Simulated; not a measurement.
# Li2BeF4: a single-point run

The task is a single point on Li2BeF4 that gives the gradients at the nuclei.

Method: DFT, PBE, plane-wave PAW, default files, scalar-relativistic.

**1. The system as given**

Symmetry: R-3, No. 148, trigonal system. Conventional cell: a = 13.290 Å, b = 13.290 Å, c = 8.910 Å, α = 90.00°, β = 90.00°, γ = 120.00°. Around Li (site symmetry 1) lie 4 F at 1.85 to 1.90 Å. Li (site symmetry 1) is surrounded by 4 F at 1.85 to 1.87 Å. Around Be (site symmetry 1) lie 4 F at 1.55 to 1.56 Å. F (site symmetry 1) has 1 Be at 1.55 Å and 2 Li at 1.85 to 1.86 Å as nearest neighbours. F (site symmetry 1) has 1 Be at 1.56 Å and 2 Li at 1.85 to 1.87 Å as nearest neighbours. F (site symmetry 1) is surrounded by 1 Be at 1.55 Å and 2 Li at 1.86 to 1.87 Å. F (site symmetry 1) has 1 Be at 1.56 Å and 2 Li at 1.89 to 1.90 Å as nearest neighbours.

Structure file:

```
CELL_PARAMETERS angstrom
6.64500 3.83649 2.97000
-6.64500 3.83649 2.97000
0.00000 -7.67299 2.97000
ATOMIC_POSITIONS crystal
Li 0.56007 0.38773 0.79700
Li 0.79700 0.56007 0.38773
Li 0.38773 0.79700 0.56007
Li 0.43993 0.61227 0.20300
Li 0.20300 0.43993 0.61227
Li 0.61227 0.20300 0.43993
Li 0.89876 0.72410 0.12244
Li 0.12244 0.89876 0.72410
Li 0.72410 0.12244 0.89876
Li 0.10124 0.27590 0.87756
Li 0.87756 0.10124 0.27590
Li 0.27590 0.87756 0.10124
Be 0.23381 0.05304 0.46096
Be 0.46096 0.23381 0.05304
Be 0.05304 0.46096 0.23381
Be 0.76619 0.94696 0.53904
Be 0.53904 0.76619 0.94696
Be 0.94696 0.53904 0.76619
F 0.24269 0.93131 0.57177
F 0.57177 0.24269 0.93131
F 0.93131 0.57177 0.24269
F 0.75731 0.06869 0.42823
F 0.42823 0.75731 0.06869
F 0.06869 0.42823 0.75731
F 0.36248 0.03562 0.35769
F 0.35769 0.36248 0.03562
F 0.03562 0.35769 0.36248
F 0.63752 0.96438 0.64231
F 0.64231 0.63752 0.96438
F 0.96438 0.64231 0.63752
F 0.02912 0.97557 0.30755
F 0.30755 0.02912 0.97557
F 0.97557 0.30755 0.02912
F 0.97088 0.02443 0.69245
F 0.69245 0.97088 0.02443
F 0.02443 0.69245 0.97088
F 0.31042 0.26494 0.60145
F 0.60145 0.31042 0.26494
F 0.26494 0.60145 0.31042
F 0.68958 0.73506 0.39855
F 0.39855 0.68958 0.73506
F 0.73506 0.39855 0.68958
```

**2. Running it**

input.yaml reads:

```yaml
crystal:
  lattice:
    - [6.645, 3.8364925388, 2.97]
    - [-6.645, 3.8364925388, 2.97]
    - [0.0, -7.6729850775, 2.97]
  atoms:
    - { symbol: Li, position: [0.56007, 0.38773, 0.797] }
    - { symbol: Li, position: [0.797, 0.56007, 0.38773] }
    - { symbol: Li, position: [0.38773, 0.797, 0.56007] }
    - { symbol: Li, position: [0.43993, 0.61227, 0.203] }
    - { symbol: Li, position: [0.203, 0.43993, 0.61227] }
    - { symbol: Li, position: [0.61227, 0.203, 0.43993] }
    - { symbol: Li, position: [0.89876, 0.7241, 0.12244] }
    - { symbol: Li, position: [0.12244, 0.89876, 0.7241] }
    - { symbol: Li, position: [0.7241, 0.12244, 0.89876] }
    - { symbol: Li, position: [0.10124, 0.2759, 0.87756] }
    - { symbol: Li, position: [0.87756, 0.10124, 0.2759] }
    - { symbol: Li, position: [0.2759, 0.87756, 0.10124] }
    - { symbol: Be, position: [0.23381, 0.05304, 0.46096] }
    - { symbol: Be, position: [0.46096, 0.23381, 0.05304] }
    - { symbol: Be, position: [0.05304, 0.46096, 0.23381] }
    - { symbol: Be, position: [0.76619, 0.94696, 0.53904] }
    - { symbol: Be, position: [0.53904, 0.76619, 0.94696] }
    - { symbol: Be, position: [0.94696, 0.53904, 0.76619] }
    - { symbol: F, position: [0.24269, 0.93131, 0.57177] }
    - { symbol: F, position: [0.57177, 0.24269, 0.93131] }
    - { symbol: F, position: [0.93131, 0.57177, 0.24269] }
    - { symbol: F, position: [0.75731, 0.06869, 0.42823] }
    - { symbol: F, position: [0.42823, 0.75731, 0.06869] }
    - { symbol: F, position: [0.06869, 0.42823, 0.75731] }
    - { symbol: F, position: [0.36248, 0.03562, 0.35769] }
    - { symbol: F, position: [0.35769, 0.36248, 0.03562] }
    - { symbol: F, position: [0.03562, 0.35769, 0.36248] }
    - { symbol: F, position: [0.63752, 0.96438, 0.64231] }
    - { symbol: F, position: [0.64231, 0.63752, 0.96438] }
    - { symbol: F, position: [0.96438, 0.64231, 0.63752] }
    - { symbol: F, position: [0.02912, 0.97557, 0.30755] }
    - { symbol: F, position: [0.30755, 0.02912, 0.97557] }
    - { symbol: F, position: [0.97557, 0.30755, 0.02912] }
    - { symbol: F, position: [0.97088, 0.02443, 0.69245] }
    - { symbol: F, position: [0.69245, 0.97088, 0.02443] }
    - { symbol: F, position: [0.02443, 0.69245, 0.97088] }
    - { symbol: F, position: [0.31042, 0.26494, 0.60145] }
    - { symbol: F, position: [0.60145, 0.31042, 0.26494] }
    - { symbol: F, position: [0.26494, 0.60145, 0.31042] }
    - { symbol: F, position: [0.68958, 0.73506, 0.39855] }
    - { symbol: F, position: [0.39855, 0.68958, 0.73506] }
    - { symbol: F, position: [0.73506, 0.39855, 0.68958] }
kpoints:
  mp_grid: { grid: [3, 3, 3] }
scf:
  occupations: { method: fermi_dirac, width: 0.02 }
  max_iter: 75
hamiltonian:
  xc: pbe
  pseudopotentials: { kind: paw }
output:
  forces: true
  stress: true
  populations: true
  efg:
    quadrupole_moments_barn: { Li: -0.0401, Be: 0.05288 }
    contact_densities: true
basis:
  ecutrho_ratio: 1
```

The run is started by

```
dft run input.yaml --threads 1 --pin off --max-ram 3072MiB --backend cpu --events-out ev --progress --plain --runs-dir out
```

Q: Will this input give a usable result? If not, why, and what should change?

The run converged and reported no error, with warnings (cutoff below recommended). Its log warns: «basis.ecutrho_ratio = 1 (ecutrho = 420 eV) is below the records' recommended 1680 eV»

Look at the input: basis.ecutrho_ratio is 1. The grid or cutoff for the density and potential is too coarse for the wavefunction basis: a density holds Fourier components up to twice the waves' wavevector.

Run again and compare: delete basis.ecutrho_ratio (the default then holds).

Time and hardware: of two timed runs behind this (inputs of 42 atoms), the shorter took 50 s of wall time and the longer 67 s, on one thread of Arm Neoverse V2. The hosts were shared with other jobs. The program was a development build.
